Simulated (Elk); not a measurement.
# Eigenvalues along a path: ScPt

```
Sc Pt
1.0
     3.27000    0.00000    0.00000
     0.00000    3.27000    0.00000
     0.00000    0.00000    3.27000
Sc Pt
1 1
Direct
  0.50000 0.50000 0.50000
  0.00000 0.00000 0.00000
```

The cell is entry 1537628 of the Crystallography Open Database, unrelaxed.

All numbers are LDA results (scalar-relativistic) from Elk 11.2.3 (with local patches), with a Γ-centred 10×10×10 k mesh, Fermi–Dirac smearing of 0.054 eV, R·Kmax = 7.5, lmax = 8, sphere radii Sc 2.34, Pt 2.73 bohr, no spin polarisation. Methods: all-electron APW+lo with Dirac cores.

Spin–orbit coupling is left out of the bands (the Dirac cores keep it), which matters for the heavy atoms. Elk's basis wasn't converged run by run.

Path points, in fractions of the reciprocal vectors: Γ (0.000, 0.000, 0.000), X (0.000, 0.500, 0.000), M (0.500, 0.500, 0.000), R (0.500, 0.500, 0.500). The distance column jumps between branches of the path. Levels in eV from the Fermi level; bands 15 to 27, counted from the lowest band of the run. The gap is zero.

```
# k(1/Å) point b15 b16 b17 b18 b19 b20 b21 b22 b23 b24 b25 b26 b27
0.000 Γ -8.13 -5.24 -5.24 -2.86 -2.86 -2.86 1.42 1.42 3.45 3.45 3.45 7.27 7.27
0.160 - -8.01 -5.20 -5.16 -2.89 -2.89 -2.83 1.32 1.45 3.18 3.18 3.40 6.73 7.70
0.320 - -7.64 -5.07 -4.93 -2.96 -2.96 -2.76 1.06 1.47 2.60 2.60 3.26 5.56 8.74
0.480 - -7.07 -4.87 -4.58 -3.06 -3.06 -2.67 0.68 1.26 2.02 2.02 3.07 4.50 10.09
0.640 - -6.41 -4.65 -4.14 -3.15 -3.15 -2.56 0.27 0.55 1.54 1.54 2.86 4.00 11.58
0.801 - -5.84 -4.47 -3.65 -3.22 -3.22 -2.48 -0.41 -0.04 1.24 1.24 2.71 3.96 13.08
0.961 X -5.62 -4.39 -3.35 -3.25 -3.25 -2.45 -0.93 -0.16 1.14 1.14 2.65 3.99 13.75
1.121 - -5.55 -4.35 -3.82 -3.30 -2.75 -2.59 -0.96 0.00 1.21 1.34 2.74 3.99 12.15
1.281 - -5.45 -4.31 -4.15 -3.43 -2.94 -2.14 -1.04 0.43 1.37 1.84 2.90 3.99 10.41
1.441 - -5.42 -4.73 -3.64 -3.60 -3.32 -1.43 -1.10 0.98 1.45 2.43 3.11 3.94 8.84
1.601 - -5.48 -5.06 -3.76 -3.63 -2.85 -1.13 -0.67 1.29 1.49 2.98 3.30 3.82 7.60
1.761 - -5.54 -5.26 -3.87 -3.84 -1.99 -1.06 0.00 0.77 1.83 3.36 3.45 3.65 6.86
1.921 M -5.57 -5.33 -3.91 -3.91 -1.60 -0.83 0.30 0.30 1.95 3.51 3.51 3.59 6.66
2.081 - -5.55 -5.26 -3.88 -3.83 -1.92 -1.27 0.37 0.54 1.85 3.32 3.50 3.66 6.83
2.241 - -5.56 -5.03 -3.78 -3.62 -2.55 -2.14 0.43 0.94 1.62 2.88 3.48 3.98 7.13
2.401 - -5.71 -4.74 -3.63 -3.30 -3.22 -2.97 0.50 1.20 1.35 2.36 3.46 4.55 7.26
2.561 - -6.13 -4.60 -3.85 -3.45 -3.35 -2.99 0.72 1.18 1.34 2.00 3.45 5.26 7.27
2.721 - -6.75 -4.73 -4.38 -3.26 -3.25 -2.78 1.00 1.35 1.39 1.94 3.43 5.97 7.24
2.881 - -7.38 -4.94 -4.80 -3.07 -3.06 -2.73 1.13 1.41 2.05 2.27 3.44 6.59 7.22
3.040 - -7.85 -5.12 -5.08 -2.94 -2.92 -2.79 1.29 1.41 2.84 2.85 3.44 7.02 7.23
3.200 - -8.10 -5.23 -5.22 -2.87 -2.87 -2.85 1.41 1.42 3.37 3.38 3.45 7.25 7.27
3.280 Γ -8.13 -5.24 -5.24 -2.86 -2.86 -2.86 1.42 1.42 3.45 3.45 3.45 7.27 7.27
3.359 - -8.10 -5.23 -5.23 -2.87 -2.87 -2.85 1.41 1.41 3.34 3.42 3.42 7.29 7.29
3.518 - -7.85 -5.10 -5.10 -2.93 -2.93 -2.79 1.36 1.36 2.66 3.24 3.24 7.42 7.42
3.676 - -7.38 -4.87 -4.87 -3.08 -3.08 -2.78 1.30 1.30 1.91 2.92 2.92 7.57 7.60
3.835 - -6.73 -4.55 -4.55 -3.28 -3.28 -2.97 1.28 1.28 1.59 2.55 2.55 7.50 7.71
3.993 - -5.96 -4.18 -4.18 -3.51 -3.51 -3.38 1.29 1.29 1.87 2.25 2.25 7.29 7.74
4.152 - -5.13 -3.86 -3.86 -3.82 -3.66 -3.66 1.11 1.11 2.23 2.23 2.64 6.93 7.70
4.310 - -4.53 -3.99 -3.99 -3.86 -3.32 -3.32 0.70 0.70 2.51 2.51 3.69 6.35 7.67
4.469 - -4.52 -4.15 -4.15 -3.14 -2.90 -2.90 0.18 0.18 2.91 2.91 4.86 5.49 7.73
4.627 - -4.48 -4.25 -4.25 -2.46 -2.46 -2.35 -0.37 -0.37 3.31 3.31 4.33 6.20 7.95
4.786 - -4.38 -4.31 -4.31 -2.00 -2.00 -1.70 -0.94 -0.94 3.37 3.58 3.58 7.55 8.36
4.944 R -4.33 -4.33 -4.33 -1.54 -1.54 -1.42 -1.42 -1.42 2.96 3.69 3.69 8.92 8.92
5.104 - -4.39 -4.32 -4.31 -2.12 -2.00 -1.35 -1.26 -0.83 3.38 3.53 3.62 7.72 7.83
5.264 - -4.51 -4.27 -4.23 -2.73 -2.70 -1.20 -1.19 -0.22 3.15 3.47 4.36 6.61 6.76
5.424 - -4.62 -4.18 -4.11 -3.46 -3.21 -1.16 -1.08 0.32 2.60 3.29 5.19 5.67 6.15
5.584 - -4.65 -4.27 -4.05 -3.75 -3.62 -1.15 -1.13 0.71 1.98 3.15 4.44 4.94 7.26
5.743 - -4.78 -4.56 -3.94 -3.86 -3.50 -1.44 -1.09 0.97 1.34 3.08 3.46 4.41 8.66
5.903 - -5.19 -4.34 -4.17 -3.65 -3.13 -1.90 -1.04 0.70 1.09 2.52 2.95 4.11 10.09
6.063 - -5.46 -4.31 -4.00 -3.42 -2.75 -2.46 -0.99 0.19 1.13 1.72 2.79 4.01 11.55
6.223 - -5.60 -4.39 -3.56 -3.27 -3.02 -2.49 -0.94 -0.12 1.14 1.21 2.68 3.99 13.08
6.303 X -5.62 -4.39 -3.35 -3.25 -3.25 -2.45 -0.93 -0.16 1.14 1.14 2.65 3.99 13.75
7.662 R -4.33 -4.33 -4.33 -1.54 -1.54 -1.42 -1.42 -1.42 2.96 3.69 3.69 8.92 8.92
7.809 - -4.39 -4.31 -4.31 -2.30 -1.54 -1.36 -1.36 -0.98 3.32 3.50 3.69 7.87 7.87
7.957 - -4.55 -4.25 -4.25 -3.22 -1.56 -1.16 -1.16 -0.78 3.14 3.65 4.17 6.78 6.78
8.105 - -4.77 -4.16 -4.16 -4.09 -1.57 -0.85 -0.85 -0.74 2.72 3.63 5.11 5.75 5.75
8.253 - -5.01 -4.79 -4.06 -4.06 -1.58 -0.77 -0.45 -0.45 2.35 3.61 4.81 4.81 5.88
8.401 - -5.29 -5.21 -3.97 -3.97 -1.59 -0.81 -0.03 -0.03 2.10 3.60 4.04 4.04 6.38
8.548 - -5.54 -5.32 -3.92 -3.92 -1.60 -0.83 0.26 0.26 1.96 3.57 3.57 3.59 6.63
8.622 M -5.57 -5.33 -3.91 -3.91 -1.60 -0.83 0.30 0.30 1.95 3.51 3.51 3.59 6.66
```

Cost: the Elk run behind this (2 atoms in its input) needed 31 s of wall time on one thread of Arm Neoverse V1. Launch command: `OMP_NUM_THREADS=1 elk`. The host was shared, so the time is rough.
